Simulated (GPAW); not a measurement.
Input of a GPAW 26.7.0 run:

run.py

```python
from ase import Atoms
from ase.calculators.mixing import SumCalculator
from ase.filters import FrechetCellFilter
from ase.io import write
from ase.optimize import BFGS
from dftd4.ase import DFTD4
from gpaw import GPAW, PW, setup_paths

setup_paths.insert(0, '.')

atoms = Atoms(['Pb', 'Ba', 'O', 'O', 'O'],
              cell=[[4.362221, 0.0, 0.0],
                    [0.0, 4.362221, 0.0],
                    [0.0, 0.0, 4.362221]],
              scaled_positions=[[0.0, 0.0, 0.0],
                                [0.5, 0.5, 0.5],
                                [0.5, 0.0, 0.0],
                                [0.0, 0.0, 0.5],
                                [0.0, 0.5, 0.0]],
              pbc=True)

calc = GPAW(mode=PW(800),
            xc='PBEsol',
            kpts={'size': (6, 6, 6), 'gamma': True},
            occupations={'name': 'fermi-dirac', 'width': 0.05},
            nbands=36,
            convergence={'density': 1e-05, 'forces': 0.0001},
            maxiter=150,
            txt='gpaw.txt')
atoms.calc = SumCalculator([calc, DFTD4(method='pbesol')])
opt = BFGS(FrechetCellFilter(atoms), trajectory='relax.traj', logfile='-')
done = opt.run(fmax=0.02, steps=60)
calc.write('gs.gpw')
write('result.traj', atoms)
print('Converged:', done)
print('Cell:', atoms.cell.cellpar().round(4))
print('Volume:', round(atoms.get_volume(), 4))
print(atoms.get_scaled_positions().round(5))
```

Potentials or basis: PAW data sets generated in the run's folder for this functional, pw.

Run with:

```bash
$ gpaw-setup -f PBEsol Ba O Pb
$ OMP_NUM_THREADS=1 python run.py
```

Task: What does it give for the dispersion energy per atom?

Result: -0.141 eV.

Task: What does it give for the relaxed volume?

Result: 15.48 Å³/atom.

Task: Predict the band gap on the k mesh.

Result: None (metal or under the smearing width).

Final structure:
```
Pb Ba O
1.0
     4.26136    0.00000    0.00000
     0.00000    4.26136    0.00000
     0.00000    0.00000    4.26136
Pb Ba O
1 1 3
Direct
  0.00000 0.00000 0.00000
  0.50000 0.50000 0.50000
  0.50000 0.00000 0.00000
  0.00000 0.00000 0.50000
  0.00000 0.50000 0.00000
```

Caveat: the real-space grid changes only in steps as the cell moves; pairwise dispersion overbinds metals, which lowers pressure and volume. Spin-orbit coupling is left out, which matters for the levels of Ba, Pb.

Cost: the PBEsol+D4 cell relaxation behind this (5 atoms in its input) took 5.8 min of wall time on one thread of Arm Neoverse N1. The host was shared, so the time is rough.
